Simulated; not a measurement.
HfS2:

```xyz
3
Lattice="3.6397 0.0000 0.0000 -1.8198 3.1520 0.0000 0.0000 0.0000 6.0556" Properties=species:S:1:pos:R:3 pbc="T T T"
Hf    0.0000    0.0000    0.0000
S     0.0000    2.1014    1.4294
S     1.8198    1.0507    4.6262
```

The cell is a database's computed one.

Base run:

```yaml
Program: an electronic-structure code
Functional: PBE
Potentials_or_basis: PseudoDojo stringent (PBE files)
Cutoff: 1796 eV
Density_cutoff: 7184 eV
k_mesh: 8 × 8 × 5
Occupations: fermi-dirac, width 0.05 eV
Spin: no spin polarisation
```

Its results: band gap on the k mesh 1.20 eV, indirect (least direct gap 1.92 eV); pressure 1.8 GPa; largest force 0.207 eV/Å.

The run is repeated on the same cell with these changes: potentials or basis from PseudoDojo stringent (PBE files) to built-in PAW; cutoff from 1796 eV to 420 eV (not typed: the program's choice for these potentials); k mesh from 8 × 8 × 5 to 5 × 5 × 3. What comes out?

Band gap on the k mesh 1.28 eV, indirect (least direct gap 1.97 eV); pressure 2.0 GPa; largest force 0.202 eV/Å.

Caveats: spin-orbit coupling is left out, which moves the levels of the heavy elements; this functional lacks dispersion, which binds the layers, so the pressure and a relaxed spacing across them are unreliable; odd divisions of the mesh miss points on the zone boundary, where band edges often lie, so the gap on the mesh can be too wide (some runs).

Wall time of the runs with 3 atoms in the input: PBE single point, 0.89 s; PBE band structure, 30 s. They ran on 2 threads of Arm Neoverse V2. Launch command: `dft run input.yaml --threads 2 --pin off --max-ram 5120MiB --backend cpu --events-out ev --progress --plain --runs-dir out`. This isn't a like-for-like benchmark. The hosts were shared, and the program was a development build.
